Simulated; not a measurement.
## Does relaxation matter for the field gradients of Ba2Si with Bi replacing Ba?

Start: a supercell of Ba2Si (space group Pnma) built from a Materials Project structure (computed, not necessarily an observed phase), with all atoms left at the host's positions.

Space group Cm (No. 8); a = 17.0585, b = 10.8503, c = 13.2683 Å, β = 130.00°.

```
site  Wyckoff  site symmetry       x       y       z
  Bi       2a              m  0.7208  0.0000  0.6707
 Ba2       2a              m  0.2208  0.0000  0.6707
 Ba3       4b              1  0.5292  0.2500  0.3293
 Ba5       2a              m  0.0501  0.0000  0.8293
 Ba6       2a              m  0.5501  0.0000  0.8293
 Ba7       4b              1  0.1999  0.2500  0.1707
 Ba9       4b              1  0.8434  0.7500  0.5825
Ba11       2a              m  0.9066  0.0000  0.4175
Ba12       2a              m  0.9066  0.5000  0.4175
Ba13       4b              1  0.2609  0.7500  0.9175
Ba15       2a              m  0.4891  0.0000  0.0825
Ba16       2a              m  0.4891  0.5000  0.0825
Si17       4b              1  0.0509  0.7500  0.6009
Si19       2a              m  0.6991  0.0000  0.3991
Si20       2a              m  0.6991  0.5000  0.3991
Si21       4b              1  0.4500  0.2500  0.8991
Si23       2a              m  0.8000  0.0000  0.1009
Si24       2a              m  0.3000  0.0000  0.1009
```

One atom of each set is listed; the run and its k-mesh use a cell of 24 atoms with edges of 11.52, 13.27, 10.11 Å.

The numbers come from a DFT calculation (PBE, plane waves and PAW, scalar-relativistic, 420 eV cutoff, Γ-centred 2×2×2 k-points, Fermi–Dirac smearing 0.01 eV, cell charge +1).

The largest force at the start is 0.61 eV/Å. Relaxing the ions at fixed cell moves them by 0.632 Å at most (atom 1, Bi) and 0.222 Å rms.

```json
{"site": "Bi", "moved (Å)": "0.632", "first shell before": "3 Si at 3.38–3.63 Å; also 2 Si at 4.07 Å", "first shell after": "3 Si at 2.88–3.19 Å", "V_zz before (10²¹ V/m²)": "-9.88", "η before": "0.32"}
{"site": "Ba2", "moved (Å)": "0.100", "first shell before": "3 Si at 3.38–3.63 Å; also 4 Ba at 3.96–4.03 Å, 2 Si at 4.07 Å", "first shell after": "1 Si at 3.31 Å; also 2 Si at 3.76 Å", "V_zz before (10²¹ V/m²)": "4.41", "η before": "0.67"}
{"site": "Ba9", "moved (Å)": "0.181", "first shell before": "4 Si at 3.34–3.41 Å", "first shell after": "4 Si at 3.29–3.56 Å; also 3 Ba at 3.93–3.98 Å", "V_zz before (10²¹ V/m²)": "5.59", "η before": "0.56"}
{"site": "Ba11", "moved (Å)": "0.094", "first shell before": "4 Si at 3.34–3.41 Å", "first shell after": "4 Si at 3.26–3.70 Å; also 7 Ba at 4.03–4.14 Å", "V_zz before (10²¹ V/m²)": "-3.26", "η before": "0.22"}
{"site": "Ba12", "moved (Å)": "0.172", "first shell before": "4 Si at 3.34–3.41 Å", "first shell after": "4 Si at 3.34–3.40 Å, 1 Bi at 3.67 Å, 2 Ba at 3.80 Å; also 4 Ba at 4.12–4.16 Å", "V_zz before (10²¹ V/m²)": "-4.59", "η before": "0.40"}
{"site": "Ba13", "moved (Å)": "0.320", "first shell before": "4 Si at 3.34–3.41 Å", "first shell after": "4 Si at 3.35–3.64 Å; also 3 Ba at 3.88–3.96 Å", "V_zz before (10²¹ V/m²)": "-6.66", "η before": "0.96"}
{"site": "Ba16", "moved (Å)": "0.051", "first shell before": "4 Si at 3.34–3.41 Å", "first shell after": "4 Si at 3.38–3.47 Å, 7 Ba at 3.88–4.08 Å", "V_zz before (10²¹ V/m²)": "-5.85", "η before": "0.85"}
{"site": "Si17", "moved (Å)": "0.198", "first shell before": "8 Ba at 3.34–4.07 Å, 1 Bi at 3.63 Å", "first shell after": "1 Bi at 3.19 Å, 6 Ba at 3.27–3.76 Å; also 1 Ba at 4.09 Å", "V_zz before (10²¹ V/m²)": "5.17", "η before": "0.13"}
{"site": "Si19", "moved (Å)": "0.361", "first shell before": "8 Ba at 3.34–4.07 Å, 1 Bi at 3.38 Å", "first shell after": "1 Bi at 2.88 Å", "V_zz before (10²¹ V/m²)": "7.81", "η before": "0.05"}
{"site": "Si20", "moved (Å)": "0.153", "first shell before": "9 Ba at 3.34–4.07 Å", "first shell after": "7 Ba at 3.31–3.57 Å", "V_zz before (10²¹ V/m²)": "-0.35", "η before": "0.18"}
{"site": "Si21", "moved (Å)": "0.211", "first shell before": "8 Ba at 3.34–4.07 Å, 1 Bi at 4.07 Å", "first shell after": "8 Ba at 3.27–4.07 Å", "V_zz before (10²¹ V/m²)": "2.32", "η before": "0.07"}
{"site": "Si24", "moved (Å)": "0.131", "first shell before": "9 Ba at 3.34–4.07 Å", "first shell after": "9 Ba at 3.27–4.15 Å; also 1 Ba at 4.74 Å", "V_zz before (10²¹ V/m²)": "0.63", "η before": "0.18"}
```

Problem. How do the gradients change?

Solution. 

```tsv
site	V_zz after	η after	change of V_zz
Bi	-38.0	0.30	-28.15
Ba2	-2.10	0.43	–
Ba9	9.01	0.47	+3.42
Ba11	5.27	0.37	–
Ba12	-4.91	0.63	-0.32
Ba13	-5.69	0.12	+0.97
Ba16	5.51	0.52	–
Si17	5.81	0.13	+0.64
Si19	6.60	0.29	-1.21
Si20	-0.24	0.83	+0.11
Si21	-0.69	0.67	–
Si24	0.48	0.71	-0.15
```

The largest change of V_zz along a kept axis is on Bi, from -9.88 to -38.0. Where |V_zz| stays above 0.1 and the axes keep their order, η moves most on Si20, from 0.18 to 0.83. On Ba13, Si17, Ba12 V_xx and V_yy change places (or their axes turn by over 50°), so the two values of η hide a larger change. On Ba16, Ba2, Ba11, Si21 the largest principal value lies along another axis in the second run, so the two V_zz can't be compared directly. The table leaves out 6 of the 18 sites, with |V_zz| up to 7.37; their tensors move by 3.87 at most along any direction. The statements above cover all sites. The host's own positions weren't relaxed first, so part of the change far from the defect can be the host's relaxation.

The defect repeats with the cell of 24 atoms, so it feels its images: sites between two images don't show the values beside a lone defect, and zeros or small values of η there can come from the images' arrangement. Ba and Si carry a gradient in the pure host already, so the values there aren't the defect's effect alone. A uniform background compensates the cell's charge. Spin–orbit coupling is left out, which by the program's warning shifts gradients at and beside heavy atoms such as Bi by some per cent, and by up to a factor of two. With a gap of 0.2 eV on this mesh, small gradients can still move by 0.1 × 10²¹ V/m² or more as the k-mesh gets denser.
Before: The neighbours have not yet relaxed around the defect (largest force 0.61 eV/Å), so a real crystal will differ.
After: The relaxation keeps the site symmetry m of the start, so the impurity can move only within its mirror plane; a start off the site could end lower.

Time and hardware: of two timed runs behind this (inputs of 24 atoms), the shorter took 3 min of wall time and the longer 13 min, on one thread of Intel Xeon at 2.5 GHz (Skylake/Cascade Lake). Launch command: `dft run input.yaml --threads 1 --pin off --max-ram 3072MiB --backend cpu --events-out ev --progress --plain --runs-dir out`. The machines were shared, and the program was a development build.
